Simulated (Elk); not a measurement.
# Momentum density of NaH (Fm-3m)

```xyz
2
Lattice="0.0000 2.4400 2.4400 2.4400 0.0000 2.4400 2.4400 2.4400 0.0000" Properties=species:S:1:pos:R:3 pbc="T T T"
Na    0.0000    0.0000    0.0000
H     2.4400    2.4400    2.4400
```

Conventional cell: a = 4.880 Å, b = 4.880 Å, c = 4.880 Å, α = 90.00°, β = 90.00°, γ = 90.00°. Na (atom 1) has 6 H at 2.44 Å as nearest neighbours. Around H (atom 2) lie 6 Na at 2.44 Å.

Unless marked otherwise, the numbers come from PBEsol, all-electron APW+lo in Elk 11.2.3 with local patches, scalar-relativistic. k mesh 10×10×10, Fermi-Dirac smearing of 0.027 eV, RKmax 7.5. Cell and positions are as listed in the database, not relaxed. This phase needn't be the one found at ambient conditions.

The momentum density of the 10 electrons in bands (cores left out) is summed up to 8 bohr⁻¹ and integrated over planes: J(p) = ∬ ρ(p) d²p⊥, in electrons a cell per bohr⁻¹, impulse approximation, no correlation correction.

Question: What are the directional profiles (Cartesian directions)?

Answer: 

```
p (bohr⁻¹)  J[100]  J[110]  J[111]
      0.00   4.016   3.937   4.043
      0.25   3.651   3.745   3.704
      0.50   2.919   2.945   2.926
      0.75   2.227   2.130   2.146
      1.00   1.760   1.735   1.733
      1.25   1.405   1.430   1.420
      1.50   1.131   1.151   1.155
      1.75   0.913   0.919   0.924
      2.00   0.735   0.733   0.732
      2.25   0.588   0.580   0.578
      2.50   0.459   0.455   0.456
      2.75   0.357   0.358   0.359
      3.00   0.282   0.284   0.284
      3.25   0.224   0.226   0.225
      3.50   0.180   0.180   0.179
      3.75   0.145   0.143   0.144
      4.00   0.116   0.115   0.116
```

Question: How many electrons have |p| along the first direction under 4 bohr⁻¹, and how large is the anisotropy?

Answer: Twice the area under J[100] is 9.52 (the cutoff trims the planes, and the coarse grid in p adds an error of a per cent or so) of 10; the rest lies at higher momentum, in the tails that orthogonality to the cores and any tightly bound shells give, or beyond the cutoff. Against J[100], the largest difference is J[110] − J[100] near p = 0.75, -0.097, or -2.4 % of J(0).

Keep in mind: this read-out of Elk was held against a second program or published values on a few crystals only; momentum cutoff trims the tails of tight shells.

Cost: the Elk run behind this (2 atoms in its input, one SCF iteration) took 46 s of wall time on one thread of Arm Neoverse V1. The command was `OMP_NUM_THREADS=1 elk`. The host was shared with other jobs, which can slow a run.
